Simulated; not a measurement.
Stability checks on a candidate for NbTe₂

It was relaxed at this level from a Materials Project cell.

Level of theory: DFT PBE, scalar-relativistic, plane waves, PAW. Plane waves to 420 eV, a 12×12×8 mesh through Γ for the 3-atom cell and 0.10 eV Gaussian smearing; no spin polarisation.

```cif
data_structure
_symmetry_space_group_name_H-M 'P-3m1'
_symmetry_Int_Tables_number 164
_cell_length_a 3.6837
_cell_length_b 3.6837
_cell_length_c 7.3609
_cell_angle_alpha 90.000
_cell_angle_beta 90.000
_cell_angle_gamma 120.000
_cell_volume 86.50
loop_
_atom_site_label
_atom_site_type_symbol
_atom_site_symmetry_multiplicity
_atom_site_Wyckoff_symbol
_atom_site_fract_x
_atom_site_fract_y
_atom_site_fract_z
_atom_site_occupancy
Nb1 Nb 1 a 0.00000 0.00000 0.00000 1
Te1 Te 2 d 0.66667 0.33333 0.74968 1
```

The zero of energy is the elements' standard structures at the same level; no fitted shifts are applied.

Task: These tests were run: energy against the elements; random kick, then relaxation without symmetry; phonons on a 2×2×1 q mesh. What do they show?

Result:

```csv
test,result
energy against the elements,−0.43 eV/atom
"random kick, then relaxation without symmetry",returns
phonons on a 2×2×1 q mesh,no imaginary mode on the mesh
```

It fails none of these tests. Competing phases weren't compared here.

No dispersion correction is applied, so the spacing and binding between layers, chains or molecules are poorly described. Spin–orbit coupling, which can matter for Te, is left out. The reference form of Te is held partly by dispersion forces, which this level lacks. The kick test ran on a coarse mesh. The run for the phonons used a 12×12×8 k mesh and Fermi–Dirac smearing of 0.15 eV. Another cell of NbTe2 relaxed alike, in C2/m (a cell as deposited in COD), lies 37 meV/atom lower, so this cell isn't the stable form at this level.

Wall time of the runs, where recorded: PBE single point (2 runs, 3 atoms), 1 to 4.1 s each; PBE cell relaxation (2 runs, 3 to 9 atoms), 40 s to 5.2 min each; PBE phonon run, 4.8 min. They ran on one thread of AMD EPYC 9R45 (Zen 5). Launch command: `dft run input.yaml --threads 1 --pin off --max-ram 2560MiB --backend cpu --events-out ev --progress --plain --runs-dir out`. Each time covers all that its run computed. The hosts were shared with other jobs. The program was a development build.
